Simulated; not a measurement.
Li: other elements on the same sites

These are results of an electronic-structure code, DFT r2SCAN, scalar-relativistic, plane waves, PAW, not measurements. Run with 500 eV cutoff, 18×18×8 k-mesh, Gaussian smearing of 0.10 eV, no spin polarisation.

The relaxed crystal:

```
Li
1.0
     3.08716    0.00000    0.00000
    -1.54358    2.67356    0.00000
     0.00000    0.00000    5.08045
Li
2
Direct
  0.33333 0.66667 0.25000
  0.66667 0.33333 0.75000
```

Each substitution replaces an element on all its sites; cell and atoms are then relaxed within the symmetry of the start. The crystals needn't be the stable forms of their compositions. Lengths are those of the primitive cell. Mesh and smearing follow each crystal's size and gap, and all runs are without spin polarisation.

Energies of formation count from the elements' standard states in the same functional (gases as molecules, bromine and mercury as crystals, carbon as graphite, phosphorus as black phosphorus), at zero temperature and without zero-point motion.

Alkali and heavier alkaline-earth metals are so soft that the uneven stress left by the relaxation (up to 0.02 GPa here) can hold the cell's axes a few per cent from the minimum, so a small departure from a more symmetric cell means little.

```csv
change,formula,V (Å³/atom),a (Å),b (Å),c (Å),gap (eV),space group,ΔH_f (eV/atom)
none,Li,20.97,3.087,3.087,5.080,metal,P6_3/mmc (194),-0.002
Li→Rb,Rb,93.90,5.097,5.097,8.348,metal,P6_3/mmc (194),0.001
Li→Ag,Ag,17.33,2.904,2.904,4.747,metal,P6_3/mmc (194),0.007
```

Run times: 6 of the runs behind this needed 5.8 to 94 s of wall time each (median 20 s), on one thread of Arm Neoverse V1 (where recorded). Launch command of the longest: `dft run input.yaml --threads 1 --pin off --max-ram 2560MiB --backend cpu --events-out ev --progress --plain --runs-dir out`. Some hosts were shared, and the program was a development build.
